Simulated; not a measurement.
# B2O3: properties at the relaxed cell

One table from this session's results is given with a row withheld; the runs are named, their logs left out.

Computed with an electronic-structure code (DFT PBEsol, scalar-relativistic, plane waves, PAW, unless a step's input says otherwise).

## Starting point

It takes space group Cmc2_1 (No. 36, orthorhombic). The conventional cell has a = 7.826 Å, b = 4.624 Å, c = 4.134 Å, α = 90.00°, β = 90.00°, γ = 90.00°. B (site symmetry 1) is surrounded by 4 O at 1.38 to 1.51 Å. O (site symmetry m) is surrounded by 2 B at 1.38 Å. Around O (site symmetry 1) lie 3 B at 1.50 to 1.51 Å.

Coordinates:

```
B O
1.0
     3.91301   -2.31209    0.00000
     3.91301    2.31209    0.00000
     0.00000    0.00000    4.13441
B O
4 6
Direct
  0.99368 0.67605 0.56769
  0.00632 0.32395 0.06769
  0.67605 0.99368 0.06769
  0.32395 0.00632 0.56769
  0.24484 0.75516 0.50000
  0.75516 0.24484 0.00000
  0.07910 0.33969 0.41861
  0.92090 0.66031 0.91861
  0.33969 0.07910 0.91861
  0.66031 0.92090 0.41861
```

It is the result of an earlier relaxation at this level (volume 7.48 Å³/atom; gap on the mesh: 8.44 eV).

The first run:

The input, input.yaml:

```yaml
crystal:
  lattice:
    - [3.873480057, -2.2887376895, 0.0]
    - [3.873480057, 2.2887376895, 0.0]
    - [0.0, 0.0, 4.0926502459]
  atoms:
    - { symbol: B, position: [0.9936804685, 0.6760496404, 0.5676901978] }
    - { symbol: B, position: [0.0063195315, 0.3239503596, 0.0676901978] }
    - { symbol: B, position: [0.6760496404, 0.9936804685, 0.0676901978] }
    - { symbol: B, position: [0.3239503596, 0.0063195315, 0.5676901978] }
    - { symbol: O, position: [0.2448366538, 0.7551633462, 0.5000034523] }
    - { symbol: O, position: [0.7551633462, 0.2448366538, 3.4523e-06] }
    - { symbol: O, position: [0.0791032132, 0.3396925386, 0.4186080761] }
    - { symbol: O, position: [0.9208967868, 0.6603074614, 0.9186080761] }
    - { symbol: O, position: [0.3396925386, 0.0791032132, 0.9186080761] }
    - { symbol: O, position: [0.6603074614, 0.9208967868, 0.4186080761] }
basis:
  ecutwfc: 420
kpoints:
  mp_grid: { grid: [6, 6, 6] }
hamiltonian:
  xc: pbesol
scf:
  occupations: { method: gaussian, width: 0.02 }
output:
  forces: true
  stress: true
  eigenvalues: true
relax:
  adjacent_minimum: "off"
  f_tol: 0.01
  max_steps: 30
  cell: { stress_tol: 0.1, fix: [volume] }
```

Started as:

```bash
> dft run input.yaml --threads 2 --pin off --max-ram 5120MiB --backend cpu --events-out ev --progress --plain --runs-dir out
```

Among the steps run: The cell scaled to 0.97 of its volume; Point at V/V0 = 1.03; Point at V/V0 = 0.94; Volume × 1.06; Volume × 0.91; Volume × 1.10; Point at V/V0 = 0.88.

One table of the session follows, with a row left open; its other results are not shown here.

It belongs to the step «Equation of state». 

```
volume (Å³/atom)  energy above the lowest point (meV/atom)  pressure (GPa)  gap on the mesh (eV)
           6.583                                      61.0           23.60                  8.62
           6.808                                         ?               ?                     ?
           7.032                                      14.2           10.45                  8.91
           7.257                                       3.5            4.99                  8.73
           7.481                                       0.0            0.01                  8.44
           7.705                                       3.3           -4.63                  8.16
           7.930                                      12.8           -9.01                  7.87
           8.229                                      34.8          -14.50                  7.49
```

**Question.** Estimate the row for volume (Å³/atom) = 6.808.

Worked estimate for «energy above the lowest point (meV/atom)». A straight line through the neighbours (6.583, 61.0) and (7.032, 14.2) gives 61.0 + (14.2 − 61.0) × (6.808 − 6.583) / (7.032 − 6.583) = 37.5; a parabola fitted to 3 rows on both sides gives 33.3.

As computed: energy above the lowest point (meV/atom): 33.0; pressure (GPa): 16.57; gap on the mesh (eV): 8.77. In «energy above the lowest point (meV/atom)» the line misses by +4.5 and the parabola by +0.3.

Limits of these values: The gap on the mesh goes from 8.62 eV at the smallest volume to 7.49 eV at the largest, through a peak of 8.91 eV between.

Wall times with 10 atoms in the input, where recorded: PBEsol cell relaxation, 54 s; PBEsol fixed-volume relaxation (7 runs), 46 to 68 s each. They ran on 2 threads of Intel Xeon Platinum 8259CL (Skylake/Cascade Lake). The times give a sense of scale, and aren't a controlled comparison. The hosts were shared with other jobs. The program was a development build.
